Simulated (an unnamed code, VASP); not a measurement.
# One calculation of HBr, two programs

```
H Br
1.0
     0.00000    2.82000    3.03150
     2.77750    0.00000    3.03150
     2.77750    2.82000    0.00000
H Br
1 1
Direct
  0.00000 0.00000 0.00000
  0.50000 0.50000 0.50000
```

Alike in both runs: task single point; functional PBE; dispersion D3(BJ); k mesh 6 × 6 × 6; occupations gaussian, width 0.1 eV; no spin polarisation.

|  | VASP | unnamed code |
| --- | --- | --- |
| version | VASP 6.6.1 | unnamed code |
| potentials or method | VASP PAW PBE potentials, release 64 (H, Br) | scalar-relativistic, plane waves, PAW |
| plane-wave cutoff (eV) | 520 | 420 |
| valence electrons in the cell | 8 | 8 |

|  | VASP | unnamed code | unnamed code less VASP |
| --- | --- | --- | --- |
| gap on the k mesh at the Fermi level (eV) | none | none | - |
| pressure (GPa) | -8.0 | -8.0 | +0.03 |
| largest component of the traceless stress (GPa) | 3.09 | 3.09 | +0.002 |

A gap of «none» marks a metal or a gap that the smearing closes.

Caveats: pairwise dispersion overbinds metals, which lowers pressure and volume.

Time and hardware:

- unnamed code: 0.6 s of wall time on 4 threads (processor not recorded), started by `dft run input.yaml --threads 4 --pin off --max-ram 5120MiB --backend cpu --events-out ev --progress --plain --runs-dir out`.

Each time is that of a single run on a host shared with other jobs, which can slow it. A run may also have computed things that aren't shown. The unnamed code was a development build. These times show the scale of the cost.
